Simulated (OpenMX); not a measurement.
TiAu in OpenMX: the effect of dispersion

The system is TiAu.

```xyz
2
Lattice="2.9865 0.0000 0.0000 -1.4932 2.5864 0.0000 0.0000 0.0000 4.5540" Properties=species:S:1:pos:R:3 pbc="T T T"
Au    0.0000    1.7242    2.2770
Ti    0.0000    0.0000    0.0000
```

Measurements of this composition are mostly on another form, of space group No. 51.

Alike in all runs:

- Program: OpenMX 3.8.5
- Task: single point
- Functional: PBE
- Potentials or basis: OpenMX 2013 PBE set, Au7.0-s3p2d2f1, Ti7.0-s3p2d2, grid cutoff 400 Ry
- k mesh: 7 × 7 × 5
- Occupations: fermi-dirac, width 0.05 eV
- Spin: no spin polarisation

Q: One run gave: pressure -0.6 GPa. Which dispersion did it use?
A. D3(BJ)
B. D4
C. D3
D. none

A: D.

```tsv
dispersion	pressure (GPa)
none	-0.6
D3	-7.1
D3(BJ)	-6.5
D4	-4.2
```

Caveats: the basis of atomic orbitals isn't converged, which shifts pressures, moduli and gaps; pairwise dispersion overbinds metals, which lowers pressure and volume (some runs).

Wall-clock times with 2 atoms in the input: PBE single point, 1.8 min; PBE+D3 single point, 1.8 min; PBE+D3(BJ) single point, 1.8 min; PBE+D4 single point, 1.8 min. They ran on one thread of Arm Neoverse V1. This isn't a like-for-like benchmark. The hosts were shared with other jobs.
